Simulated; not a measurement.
Crystal: YSb.

```
Sb Y
1.0
     0.00000    3.09500    3.09500
     3.09500    0.00000    3.09500
     3.09500    3.09500    0.00000
Sb Y
1 1
Cartesian
  0.0000 0.0000 0.0000
  3.0950 3.0950 3.0950
```

Program: an electronic-structure code. Alike in all runs: potentials or basis built-in PAW; cell as given; cutoff (eV) 420.

Q: Order these runs on this cell by their pressure, lowest first.
A. level BLYP; spin off; k mesh 8 × 8 × 8; smearing fermi-dirac 0.05 eV; points for each segment of the path 14
B. level PBEsol; spin off; k mesh 8 × 8 × 8; smearing fermi-dirac 0.05 eV; points for each segment of the path 14
C. level PBE; spin off; k mesh 8 × 8 × 8; smearing gaussian 0.012 eV
D. level LDA; spin SOC, no magnetisation; k mesh 6 × 6 × 6; smearing fermi-dirac 0.05 eV; points for each segment of the path 14

A: D (-4.0 GPa), B (-2.1 GPa), C (0.4 GPa), A (3.5 GPa).

Caveats: the PAW data sets come from PBE, with cores solved anew for the run's functional, which leaves a small shift of forces and pressure (some runs).

Time and hardware: 4 timed runs behind this (inputs of 2 atoms) took 0.96 to 17 s of wall time each, on 2 threads of Arm Neoverse V2. Among them: PBE single point, 0.96 s; LDA band structure with spin-orbit coupling, 17 s. Each time covers all that its run computed. The hosts were shared with other jobs. The program was a development build.
